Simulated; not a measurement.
# ZrTiN2: the effect of exx share

The system is ZrTiN2.

```
Zr Ti N
1.0
     3.15874    0.00000    0.00000
     0.00000    3.15874    0.00000
     0.00000    0.00000    4.45966
Zr Ti N
1 1 2
Direct
  0.00000 0.00000 0.00000
  0.50000 0.50000 0.50000
  0.50000 0.50000 0.00000
  0.00000 0.00000 0.50000
```

The cell comes from a database or a generator and needn't be the stable form of this composition.

Alike in all runs:

* Program: an electronic-structure code
* Task: single point
* Functional: r2SCAN0 form with a typed share of exact exchange
* Potentials or basis: built-in PAW
* Cutoff: 500 eV (not typed: the program's choice for these potentials)
* k mesh: 5 × 5 × 4
* Occupations: fermi-dirac, width 0.05 eV
* Spin: no spin polarisation
* Share of exact exchange: 0.5

Q: One run gave: pressure -5.0 GPa. Which exx share did it use?
A. 0.35
B. 0.25
C. 0
D. 0.1
E. 0.5

A: C.

```csv
exx share,functional,pressure (GPa)
0,r2SCAN0 form with a typed share of exact exchange,-5.0
0.1,r2SCAN0 form with a typed share of exact exchange,-7.1
0.15,r2SCAN0 form with a typed share of exact exchange,-8.2
0.25,r2SCAN0,-10.2
0.35,r2SCAN0 form with a typed share of exact exchange,-12.2
0.5,r2SCAN0 form with a typed share of exact exchange,-15.0
```

Caveats: all runs use coarse meshes; the PAW data sets come from PBE, with cores solved anew for the run's functional, which leaves a small shift of forces and pressure; the thresholds are loose for stress (some runs).

Cost: 6 timed runs behind this (inputs of 4 atoms) took 2.1 to 95 s of wall time each (median 39 s), on 2 threads of Arm Neoverse V2. Of these: r2SCAN0 single point, 34 s. Launch command: `dft run input.yaml --threads 2 --pin off --max-ram 5632MiB --backend cpu --events-out ev --progress --plain --runs-dir out`. The hosts were shared, so the times are rough. The program was a development build.
